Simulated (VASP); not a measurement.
# EuS (Fm-3m) in VASP: further runs

Runs on EuS. Level: PBE. Tasks: single point.

Everything below comes from runs of VASP 6.6.1. Logs are shortened: lines on timing, memory, paths and dates and some standing lists are left out, and cuts for length are marked.

**The experiment to reproduce.**

“Crystal-field mediated electronic transitions of EuS up to 35 GPa”, 2022, pmc:8786971 reports, for a powder of EuS at 300 K: band gap 1.72 eV (optical).

The runs below are set against these values where they give the same quantity.

### 1 Starting point

The structure is cubic, space group Fm-3m (No. 225). The conventional cell has a = 5.957 Å, b = 5.957 Å, c = 5.957 Å, α = 90.00°, β = 90.00°, γ = 90.00°. Eu (site symmetry m-3m) is surrounded by 6 S at 2.98 Å. Around S (site symmetry m-3m) lie 6 Eu at 2.98 Å.

### 2 Single point, PBE, collinear spin, typed start

Input file INCAR:

```
PREC     = Accurate       # precision mode
ENCUT    = 520            # plane-wave cutoff, eV
EDIFF    = 1E-7           # SCF threshold, eV
ISMEAR   = 0              # smearing method
SIGMA    = 0.02           # smearing width, eV
LREAL    = F              # projectors in reciprocal space
LASPH    = T              # aspherical terms in the spheres
NELM     = 150            # most SCF steps
ALGO     = Fast           # electronic algorithm
ISIF     = 2              # what is computed and relaxed
LWAVE    = F              # write WAVECAR
LCHARG   = T              # write CHGCAR
ISPIN    = 2              # spin polarisation
MAGMOM   = 7 0            # initial moments
LORBIT   = 11             # projections on sites
LMAXMIX  = 6              # l up to which the mixer works
GGA      = PE             # functional
LELF     = T              # ELF
LVHAR    = T            
NBANDS   = 22             # bands
```

Input file KPOINTS:

```
Automatic mesh
0
Gamma
  10 10 10
```

Input file POSCAR:

```
EuS
1.0
    0.0000000000      2.9785000000      2.9785000000
    2.9785000000      0.0000000000      2.9785000000
    2.9785000000      2.9785000000      0.0000000000
Eu S
1 1
Direct
    0.0000000000      0.0000000000      0.0000000000
    0.5000000000      0.5000000000      0.5000000000
```

Potentials or basis: VASP PAW PBE potentials, release 64 (Eu, S).

The run is started by

```bash
cat potpaw_PBE.64/Eu/POTCAR potpaw_PBE.64/S/POTCAR > POTCAR
mpirun -np 1 vasp_std > vasp.out
```

OUTCAR:

```text
PREC = Accurate
   ENCUT = 520
   EDIFF = 1E-7
   ISMEAR = 0
   LREAL = F
   LASPH = T
   NELM = 150
   ISIF = 2
   ISPIN = 2
   LORBIT = 11
   GGA = PE

 ion  position               nearest neighbor table
   1  0.000  0.000  0.000-   2 2.98   2 2.98   2 2.98   2 2.98   2 2.98   2 2.98
   2  0.500  0.500  0.500-   1 2.98   1 2.98   1 2.98   1 2.98   1 2.98   1 2.98

  LATTYP: Found a face centered cubic cell.
 ALAT       =     5.9570000000

  Lattice vectors:

 A1 = (   0.0000000000,   2.9785000000,   2.9785000000)
 A2 = (   2.9785000000,   0.0000000000,   2.9785000000)
 A3 = (   2.9785000000,   2.9785000000,   0.0000000000)

Analysis of symmetry for initial positions (statically):
=====================================================================
 Subroutine PRICEL returns:
 Original cell was already a primitive cell.

 Routine SETGRP: Setting up the symmetry group for a
 face centered cubic supercell.

 Subroutine GETGRP returns: Found 48 space group operations
 (whereof 48 operations were pure point group operations)
 out of a pool of 48 trial point group operations.

The static configuration has the point symmetry O_h .

Analysis of symmetry for dynamics (positions and initial velocities):
=====================================================================
 Subroutine PRICEL returns:
 Original cell was already a primitive cell.

 Routine SETGRP: Setting up the symmetry group for a
 face centered cubic supercell.

 Subroutine GETGRP returns: Found 48 space group operations
 (whereof 48 operations were pure point group operations)
 out of a pool of 48 trial point group operations.

The dynamic configuration has the point symmetry O_h .

Analysis of structural, dynamic, and magnetic symmetry:
=====================================================================
 Subroutine PRICEL returns:
 Original cell was already a primitive cell.

 Routine SETGRP: Setting up the symmetry group for a
 face centered cubic supercell.

 Subroutine GETGRP returns: Found 48 space group operations
 (whereof 48 operations were pure point group operations)
 out of a pool of 48 trial point group operations.

The overall configuration has the point symmetry O_h .

 Subroutine INISYM returns: Found 48 space group operations
 (whereof 48 operations are pure point group operations),
 and found     1 'primitive' translations

----------------------------------------------------------------------------------------

                                     Primitive cell

  volume of cell :      52.8473

  direct lattice vectors                    reciprocal lattice vectors
     0.000000000  2.978500000  2.978500000    -0.167869733  0.167869733  0.167869733
     2.978500000  0.000000000  2.978500000     0.167869733 -0.167869733  0.167869733
     2.978500000  2.978500000  0.000000000     0.167869733  0.167869733 -0.167869733

  length of vectors
     4.212235096  4.212235096  4.212235096     0.290758907  0.290758907  0.290758907

  position of ions in fractional coordinates (direct lattice)
     0.000000000  0.000000000  0.000000000
     0.500000000  0.500000000  0.500000000

  ion indices of the primitive-cell ions
   primitive index   ion index
                 1           1
                 2           2

----------------------------------------------------------------------------------------

 KPOINTS: Automatic mesh

Automatic generation of k-mesh.
 Grid dimensions read from file:
 generate k-points for:   10   10   10

 Generating k-lattice:

  Cartesian coordinates                     Fractional coordinates (reciprocal lattice)
    -0.016786973  0.016786973  0.016786973     0.100000000  0.000000000  0.000000000
     0.016786973 -0.016786973  0.016786973     0.000000000  0.100000000  0.000000000
     0.016786973  0.016786973 -0.016786973     0.000000000  0.000000000  0.100000000

  Length of vectors
     0.029075891  0.029075891  0.029075891

  Shift w.r.t. Gamma in fractional coordinates (k-lattice)
     0.000000000  0.000000000  0.000000000

 Subroutine IBZKPT returns following result:
 ===========================================

 Found     47 irreducible k-points:

 Following reciprocal coordinates:
            Coordinates               Weight
  0.000000  0.000000  0.000000      1.000000
  0.100000  0.000000  0.000000      8.000000
  0.200000  0.000000  0.000000      8.000000
  0.300000  0.000000  0.000000      8.000000
  0.400000  0.000000  0.000000      8.000000
  0.500000  0.000000  0.000000      4.000000
[... 16 lines left out ...]
  0.300000  0.300000  0.000000      6.000000
  0.400000  0.300000  0.000000     24.000000
 [... further k-points ...]
   k-points           NKPTS =     47   k-points in BZ     NKDIM =     47   number of bands    NBANDS=     22
   number of dos      NEDOS =    301   number of ions     NIONS =      2
   total plane-waves  NPLWV =  32768
   dimension x,y,z NGX =    32 NGY =   32 NGZ =   32
   dimension x,y,z NGXF=    64 NGYF=   64 NGZF=   64
   ions per type =               1   1
   NGX,Y,Z   is equivalent  to a cutoff of  12.63, 12.63, 12.63 a.u.
   NGXF,Y,Z  is equivalent  to a cutoff of  25.26, 25.26, 25.26 a.u.
 SYSTEM =  unknown system
   PREC   = accura    normal or accurate (medium, high low for compatibility)
   ISTART =      0    job   : 0-new  1-cont  2-samecut
   ICHARG =      2    charge: 1-file 2-atom 10-const
   ISPIN  =      2    spin polarized calculation?
   LNONCOLLINEAR =      F non collinear calculations
   LSORBIT =      F    spin-orbit coupling
   LASPH  =      T    aspherical Exc in radial PAW
   ENCUT  =  520.0 eV  38.22 Ry    6.18 a.u.   7.83  7.83  7.83*2*pi/ulx,y,z
   NELM   =    150;   NELMIN=  2; NELMDL= -5     # of ELM steps
   EDIFF  = 0.1E-06   stopping-criterion for ELM
   LREAL  =      F    real-space projection
   EDIFFG = 0.1E-05   stopping-criterion for IOM
   NSW    =      0    number of steps for IOM
   IBRION =     -1    ionic relax: 0-MD 1-quasi-New 2-CG
   NFREE  =      0    steps in history (QN), initial steepest desc. (CG)
   ISIF   =      2    stress and relaxation
   ISYM   =      2    0-nonsym 1-usesym 2-fastsym
   POTIM  = 0.5000    time-step for ionic-motion
   TEBEG  =    0.0;   TEEND  =   0.0 temperature during run
   PSTRESS=    0.0 pullay stress
   NELECT =      23.0000    total number of electrons
   NUPDOWN=      -1.0000    fix difference up-down
   EMIN   =  10.00;   EMAX   =-10.00  energy-range for DOS
   EFERMI =   0.00;   METHOD = LEGACY
   ISMEAR =     0;   SIGMA  =   0.02  broadening in eV -4-tet -1-fermi 0-gaus
   EFERMI_NEDOS =   21; number of points for ismear=-14 and -15
   IALGO  =     68    algorithm
   IMIX   =      4    mixing-type and parameters
     AMIX     =   0.40;   BMIX     =  1.00
     AMIX_MAG =   1.60;   BMIX_MAG =  1.00
  volume/ion in A,a.u.               =      26.42       178.32
  Fermi-wavevector in a.u.,A,eV,Ry     =   1.240633  2.344456 20.941667  1.539169
  Thomas-Fermi vector in A             =   2.375065
   LORBIT       =     11    0 simple, 1 ext, 2 COOP (PROOUT), +10 PAW based schemes
   GGA     = PE    functional components
   LHFCALC =     F    Hartree Fock is set to
   AEXX    =    0.0000 exact exchange contribution
   IVDW    =     0    specifies the selected vdW correction
   LEPSILON=     F    determine dielectric tensor
   LRPA    =     F    only Hartree local field effects (RPA)
 spin polarized calculation
 RMM-DIIS sequential band-by-band and
 Gauss-broadening in eV      SIGMA  =   0.02
  energy-cutoff  :      520.00
  volume of cell :       52.85
 maximum number of plane-waves:      1440
   NGX = 15   NGY = 15   NGZ = 15

 number of electron      23.0000004 magnetization       6.9888429

 Free energy of the ion-electron system (eV)
  ---------------------------------------------------
  ext. energy  EPLUGINS =         0.00000000
  ---------------------------------------------------
  free energy    TOTEN  =       -19.89699317 eV

  energy without entropy =      -19.89683828  energy(sigma->0) =      -19.89691573

 E-fermi :   4.2736     XC(G=0):  -9.6351

 val. band max:        4.2708740818   @ k =   0.1000   0.0000   0.0000
 cond. band min:       4.2761131193   @ k =   0.4000   0.4000   0.0000
 fundamental gap:      0.0052390375
 Fermi energy:         4.2736059265

 spin component 1

 k-point     1 :       0.0000    0.0000    0.0000
  band No.  band energies     occupation
      1     -37.2085      1.00000
      2     -15.9230      1.00000
      3     -15.9230      1.00000
      4     -15.9230      1.00000
      5      -9.1824      1.00000
      6       1.5224      1.00000
[... 14 lines left out ...]
     21       6.2338      0.00000
     22      11.6519      0.00000
[... 552 lines left out ...]
  band No.  band energies     occupation
      1     -37.1948      1.00000
      2     -16.1326      1.00000
      3     -16.0020      1.00000
      4     -15.9934      1.00000
      5      -8.7152      1.00000
      6      -0.1454      1.00000
[... 14 lines left out ...]
     21      10.2005      0.00000
     22      11.1692      0.00000

 [... further k-points ...]

 spin component 2

 k-point     1 :       0.0000    0.0000    0.0000
  band No.  band energies     occupation
      1     -34.1227      1.00000
      2     -13.6628      1.00000
      3     -13.6628      1.00000
      4     -13.6628      1.00000
      5      -9.1780      1.00000
      6       1.6698      1.00000
[... 14 lines left out ...]
     21       9.0474      0.00000
     22      12.8390      0.00000
[... 552 lines left out ...]
  band No.  band energies     occupation
      1     -34.1036      1.00000
      2     -13.9651      1.00000
      3     -13.7689      1.00000
      4     -13.7565      1.00000
      5      -8.7042      1.00000
      6       0.0926      1.00000
[... 14 lines left out ...]
     21      11.0761      0.00000
     22      11.9596      0.00000

 [... further k-points ...]
[... 5 lines left out ...]
  --------------------------------------------------------------------------------------
  -------------------------------------------------------------------------------------
  Total       -0.9250992     -0.9250992     -0.9250992     -0.0000000      0.0000000     -0.0000000
  in kB      -28.0463318    -28.0463318    -28.0463318     -0.0000000      0.0000000     -0.0000000
  external PRESSURE =     -28.0463318 kB  Pullay stress =       0.0000000 kB

 VOLUME and BASIS-vectors are now :
 -----------------------------------------------------------------------------
  energy-cutoff  :      520.00
  volume of cell :       52.85
      direct lattice vectors                 reciprocal lattice vectors
     0.000000000  2.978500000  2.978500000    -0.167869733  0.167869733  0.167869733
     2.978500000  0.000000000  2.978500000     0.167869733 -0.167869733  0.167869733
     2.978500000  2.978500000  0.000000000     0.167869733  0.167869733 -0.167869733

 POSITION                                       TOTAL-FORCE (eV/Angst)
 -----------------------------------------------------------------------------------
      0.00000      0.00000      0.00000         0.000000     -0.000000     -0.000000
      2.97850      2.97850      2.97850        -0.000000      0.000000      0.000000
 -----------------------------------------------------------------------------------
    total drift:                                0.000000     -0.000000     -0.000000

  FREE ENERGIE OF THE ION-ELECTRON SYSTEM (eV)
  ---------------------------------------------------
  free  energy   TOTEN  =       -19.8969931729 eV

  energy  without entropy=      -19.8968382845  energy(sigma->0) =      -19.89691573

 total charge

# of ion       s       p       d       f       tot
--------------------------------------------------
    1        2.027   5.757   0.305   6.657  14.746
    2        1.316   2.430   0.000   0.000   3.746
--------------------------------------------------
tot          3.343   8.187   0.305   6.657  18.492

 magnetization (x)

# of ion       s       p       d       f       tot
--------------------------------------------------
    1       -0.015  -0.114   0.093   6.627   6.592
    2       -0.007  -0.067   0.000   0.000  -0.074
--------------------------------------------------
tot         -0.022  -0.180   0.093   6.627   6.518
```

Wall time 3.7 min (1 thread of Intel Xeon 6975P-C (Granite Rapids), shared host); peak memory 0.27 GiB.

Results:

| Quantity | Value |
| --- | --- |
| Free energy | -19.8970 eV |
| Pressure | -2.8 GPa |
| Band gap on the k mesh | none (metal or under the smearing width) |
| Net moment | 6.99 μB per cell |
| Site moments | Eu +6.59; S -0.07 μB |
| Valence electrons inside the program's atomic spheres | Eu 14.75; S 3.75 |

Levels at points of the mesh, in eV from the Fermi level:
Spin up:
```tsv
k point	band 11	band 12	band 13	band 14	band 15	band 16	band 17	band 18	band 19	band 20
(0.00, 0.00, 0.00)	-0.22	-0.22	0.10	0.10	0.10	0.81	1.09	1.09	1.10	1.96
(0.50, 0.00, 0.00)	-0.35	-0.26	-0.26	-0.23	-0.21	2.95	3.23	3.65	3.65	6.56
(0.50, 0.50, 0.00)	-0.29	-0.27	-0.27	-0.23	-0.05	-0.05	3.10	3.23	4.53	4.69
```
Spin down:
| k point | band 6 | band 7 | band 8 | band 9 | band 10 | band 11 |
| --- | --- | --- | --- | --- | --- | --- |
| (0.00, 0.00, 0.00) | -2.60 | -2.60 | -2.60 | 1.45 | 1.86 | 1.86 |
| (0.50, 0.00, 0.00) | -5.12 | -3.73 | -3.73 | 2.88 | 4.05 | 4.13 |
| (0.50, 0.50, 0.00) | -3.74 | -2.95 | -2.95 | -0.13 | 3.95 | 3.97 |

Caveat: spin-orbit coupling is left out, which moves the levels of the heavy elements; a cell with one magnetic atom can't hold antiferromagnetic order, which such compounds often take; without U or exact exchange the f levels are misplaced, which can close gaps and shift moments and volumes. The state reached can hang on the start; a lower one may exist.

(Part 1 of 2 ends here.)
